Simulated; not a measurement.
**LiIn: levels along high-symmetry lines**

```
Li In
1.0
     0.00000    3.40750    3.40750
     3.40750    0.00000    3.40750
     3.40750    3.40750    0.00000
Li In
2 2
Cartesian
  3.4075 3.4075 3.4075
  5.1112 5.1112 5.1112
  0.0000 0.0000 0.0000
  1.7037 1.7037 1.7037
```

Atoms are numbered in the order listed.

The cell is the one relaxed in the Materials Project (mp-22460), not relaxed further here; entries there can be hypothetical.

No spin–orbit coupling, which matters for the heavy atoms here.

These are results of DFT, PBE, all-electron LAPW, scalar-relativistic, not measurements.

Numerical set-up: a Γ-centred 9×9×9 k mesh, Fermi–Dirac smearing of 0.05 eV, basis error target 1 meV/atom, no spin polarisation.

Points in fractions of the reciprocal vectors of this cell: Γ (0, 0, 0), X (0.5, 0, 0.5), U (0.625, 0.25, 0.625), K (0.375, 0.375, 0.75), L (0.5, 0.5, 0.5), W (0.5, 0.25, 0.75). The path joins them by straight lines in the order Γ–X–U–K–Γ–L–W–X; legs that retrace an earlier one aren't tabulated. Energies are in eV from the Fermi level.

Task: Is there a gap?

Result: none: bands cross the Fermi level, a metal.

Task: List the levels between -5 and 1 eV at the symmetry points.

Result: 
Γ: 0.55, 0.67 (×3)
X: -2.78 (×2), -0.07 (×2)
U: -3.64, -2.34, 0.06
K: -3.64, -2.34, 0.06
L: -0.77 (×2), -0.02, 0.95 (×2)
W: -3.33 (×2)

Timing: the run behind this (4 atoms in its input) took 42 s of wall time on one thread of Intel Xeon at 2.5 GHz (Skylake/Cascade Lake), with a peak memory of 0.44 GiB. Command: `dft run input.yaml --threads 1 --pin off --max-ram 4096MiB --backend cpu --events-out ev --progress --plain --runs-dir out`. The host was shared, so the time is rough. The program was a development build.
